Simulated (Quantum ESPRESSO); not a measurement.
Input of a Quantum ESPRESSO 7.5 run:

pw.in

```
&CONTROL
  calculation = 'scf'
  prefix = 'pwscf'
  outdir = './tmp'
  pseudo_dir = './pseudo'
  tprnfor = .true.
  disk_io = 'low'
  tefield = .true.
  dipfield = .true.
/
&SYSTEM
  ibrav = 0
  celldm(1) = 8
  nat = 6
  ntyp = 2
  ecutwfc = 50
  ecutrho = 250
  nbnd = 44
  input_dft = 'pw91'
  occupations = 'smearing'
  smearing = 'mp'
  degauss = 0.00734986
  edir = 3
  emaxpos = 0.9808
  eopreg = 0.0384
  eamp = 0
/
&ELECTRONS
  conv_thr = 6d-09
  electron_maxstep = 150
  mixing_beta = 0.3
  mixing_mode = 'local-TF'
  tqr = .true.
/
ATOMIC_SPECIES
Al    26.9815 al_pbe_v1.uspp.F.UPF
Ag   107.8682 ag_pbe_v1.4.uspp.F.UPF
CELL_PARAMETERS alat
  0.6912586398588   0.0000000000000   0.0000000000000
 -0.3456293199236   0.5986475426998   0.0000000000000
  0.0000000000000   0.0000000000000   6.1579114089483
ATOMIC_POSITIONS crystal
Al     0.0000000000    0.0000000000    0.2876979099
Ag     0.6666666700    0.3333333400    0.3726187460
Al     0.0000000000    0.0000000000    0.4575395820
Ag     0.6666666700    0.3333333400    0.5424604180
Al     0.0000000000    0.0000000000    0.6273812540
Ag     0.6666666700    0.3333333400    0.7123020901
K_POINTS automatic
10 10 1 0 0 0
```

pp_density.in

```
&INPUTPP
  prefix = 'pwscf'
  outdir = './tmp'
  filplot = 'density.dat'
  plot_num = 0
/
&PLOT
  nfile = 1
  filepp(1) = 'density.dat'
  iflag = 3
  output_format = 6
  fileout = 'density.cube'
/
```

The input pp_potential.in:

```
&INPUTPP
  prefix = 'pwscf'
  outdir = './tmp'
  filplot = 'potential.dat'
  plot_num = 11
/
&PLOT
  nfile = 1
  filepp(1) = 'potential.dat'
  iflag = 3
  output_format = 6
  fileout = 'potential.cube'
/
```

Potentials or basis: GBRV 1.5 PBE.

The run is started by

```console
$ OMP_NUM_THREADS=1 mpirun -n 2 pw.x -nk 2 -in pw.in > pw.out
$ OMP_NUM_THREADS=1 mpirun -n 1 pp.x -in pp_density.in > pp_density.out
$ OMP_NUM_THREADS=1 mpirun -n 1 pp.x -in pp_potential.in > pp_potential.out
```

(1) What does it give for the dipole across the slab?

(2) Predict the work function of the upper face.

(3) Estimate the largest force.

(4) Estimate the band gap on the k mesh.

## Answers

(1) -0.08 D.

(2) 4.72 eV.

(3) 0.444 eV/Å.

(4) none (metal or under the smearing width).

Caveat: the potentials were made for another functional, which shifts forces and pressure; real space augmentation costs some meV and hundredths of eV per Å.

Cost: the Quantum ESPRESSO run behind this needed 4.6 min (wall time) on 2 MPI ranks of Arm Neoverse V2. The host was shared, so the time is rough.
